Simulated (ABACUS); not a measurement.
SbPd:

```
Sb Pd
1.0
     4.07530    0.00000    0.00000
    -2.03765    3.52931    0.00000
     0.00000    0.00000    5.59100
Sb Pd
2 2
Direct
  0.66667 0.33333 0.75000
  0.33333 0.66667 0.25000
  0.00000 0.00000 0.50000
  0.00000 0.00000 0.00000
```

```yaml
Program: ABACUS 3.10.1
Task: single point
Functional: PBE
Potentials_or_basis: PseudoDojo NC SR 0.4.1 PBE standard
Cutoff: 1116 eV
Density_cutoff: 4463 eV
Basis: plane waves
k_mesh: 8 × 8 × 5
Occupations: fermi-dirac, width 0.05 eV
Spin: no spin polarisation
```

On this cell: largest force under 0.003 eV/Å; band gap on the k mesh none (metal or under the smearing width).

The same run follows on a disturbed copy (atoms moved at random, drawn with an rms of 0.05 Å):

```
Sb Pd
1.0
     4.07530    0.00000    0.00000
    -2.03765    3.52931    0.00000
     0.00000    0.00000    5.59100
Sb Pd
2 2
Direct
  0.66092 0.32682 0.75564
  0.32654 0.65866 0.24512
  0.99872 0.99140 0.50444
  0.00284 0.00367 0.00574
```

Problem. What changes?

Solution. The energy (extrapolated to zero smearing) moves by +4.1 meV/atom; largest force 0.398 eV/Å; band gap on the k mesh none (metal or under the smearing width).

Forces on the atoms (eV/Å):
```
Sb   0.119  0.089 -0.137
Sb   0.120  0.162  0.343
Pd  -0.122 -0.035 -0.035
Pd  -0.116 -0.216 -0.172
```

Run times: of two timed runs behind this (PBE single point; inputs of 4 atoms), the shorter took 31 s of wall time and the longer 3.1 min, on 4 MPI ranks of AMD EPYC 7R43 (Zen 3). Launch command: `OMP_NUM_THREADS=1 mpirun -np 4 abacus > log`. The hosts were shared with other jobs.
